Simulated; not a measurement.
TiO2: the effect of functional

The system is TiO2.

```
Ti O
1.0
     2.96826    0.00000    0.00000
     0.00021    4.70761    0.00000
     1.48357    0.24235    7.08346
Ti O
3 6
Direct
  0.00337 0.00039 0.00070
  0.34464 0.48026 0.31696
  0.66171 0.52047 0.68450
  0.44004 0.18544 0.12854
  0.77793 0.29773 0.45188
  0.10124 0.30895 0.80624
  0.90650 0.69184 0.19517
  0.22941 0.70301 0.54951
  0.56803 0.81530 0.87283
```

The cell comes from a database or a generator and needn't be the stable form of this composition.

Alike in all runs:

| Property | Result |
| --- | --- |
| Program | unnamed code |
| Task | band structure |
| Potentials or basis | all-electron LAPW, scalar-relativistic |
| Basis error allowed | 0.002 eV/atom |
| k mesh | 9 × 6 × 4 |
| Occupations | fermi-dirac, width 0.05 eV |
| Spin | no spin polarisation |

Problem. One run gave: gap on the mesh 2.18 eV; pressure -8.5 GPa; largest force 0.49 eV/Å. Which functional did it use?
A. PBEsol
B. r2SCAN
C. LDA

Solution. C.

| functional | cutoff | gap on the mesh (eV) | pressure (GPa) | largest force (eV/Å) |
| --- | --- | --- | --- | --- |
| LDA | 379 eV (chosen from the basis error) | 2.18 | -8.5 | 0.49 |
| PBEsol | 380 eV (chosen from the basis error) | 2.23 | -2.9 | 0.19 |
| r2SCAN | 379 eV (chosen from the basis error) | 2.61 | -1.3 | 0.15 |

Runs at the PBE level aren't shown here.

Wall times with 9 atoms in the input: r2SCAN band structure, 99 s; PBEsol band structure, 1.8 min; LDA band structure, 1.8 min. They ran on 8 threads of Intel Xeon Platinum 8259CL (Skylake/Cascade Lake). Each time covers all that its run computed. The hosts were shared with other jobs. The program was a development build.
